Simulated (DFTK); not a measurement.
SiC (Moissanite 3C) in DFTK: the effect of functional

Crystal: SiC (Moissanite 3C).

```xyz
2
Lattice="0.0000 2.1790 2.1790 2.1790 0.0000 2.1790 2.1790 2.1790 0.0000" Properties=species:S:1:pos:R:3 pbc="T T T"
Si    0.0000    0.0000    0.0000
C     3.2685    3.2685    3.2685
```

Alike in all runs:

- Program: DFTK 0.8.2
- Task: single point
- Potentials or basis: SG15 1.2 (PBE)
- Cutoff: 1225 eV
- k mesh: 10 × 10 × 10
- Occupations: fermi-dirac, width 0.05 eV
- Spin: no spin polarisation

| functional | gap on the mesh (eV) | pressure (GPa) |
| --- | --- | --- |
| LDA | 1.22 | 2.7 |
| PBEsol | 1.23 | 2.7 |
| RPBE | ? | ? |
| BLYP | 1.76 | 6.5 |
| AM05 | 1.21 | 2.7 |
| WC | 1.27 | 2.4 |
| r2SCAN | 1.72 | 1.2 |
| SCAN | 1.69 | 1.2 |
| TASK | 2.08 | 2.7 |

Question: What does the run with functional RPBE give?

Answer: gap on the mesh 1.45 eV; pressure 4.0 GPa.

Caveats: the potentials were made for another functional, which shifts forces and pressure.

A k mesh can miss the band edges.

Runs at the PBE level aren't shown here.

Time and hardware: 9 timed runs behind this (inputs of 2 atoms) took 69 s to 3.2 min of wall time each (median 81 s), on one thread of AMD EPYC 9R45 (Zen 5). Of these: LDA single point, 69 s; TASK single point, 3.2 min. The times give a sense of scale, and aren't a controlled comparison. The hosts were shared, so the times are rough.
